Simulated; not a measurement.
Runs of the program on Cu3Pd. It takes space group P4/mmm (No. 123, tetragonal). Conventional cell: a = 3.697 Å, b = 3.697 Å, c = 3.659 Å, α = 90.00°, β = 90.00°, γ = 90.00°. Pd (site symmetry 4/mmm) has 12 Cu at 2.60 to 2.61 Å as nearest neighbours. Around Cu (site symmetry 4/mmm) lie 8 Cu at 2.60 Å and 4 Pd at 2.61 Å. Cu (site symmetry mmm) has 4 Pd at 2.60 Å and 8 Cu at 2.60 to 2.61 Å as nearest neighbours.

```tsv
task	level	cutoff (eV)	basis error allowed	pressure (GPa)
band structure	LDA	271	0.002 eV/atom	(a)
single point	PBEsol	293	0.001 eV/atom	-3.9
band structure	PBEsol	272	0.002 eV/atom	-3.9
band structure	r2SCAN	271	0.002 eV/atom	-1.4
```

Alike in all rows: potentials or basis all-electron LAPW, scalar-relativistic; no spin polarisation; cell as given; k mesh 7 × 7 × 7; smearing fermi-dirac 0.05 eV.

Task: Estimate the missing entries.

Result: (a) -10.0.

Not every run made on this cell is shown here.

Timing: 4 timed runs behind this (inputs of 4 atoms) took 12 to 35 s of wall time each, on 2 threads of AMD EPYC 9R45 (Zen 5) or Arm Neoverse V2. The hosts were shared, and the program was a development build.
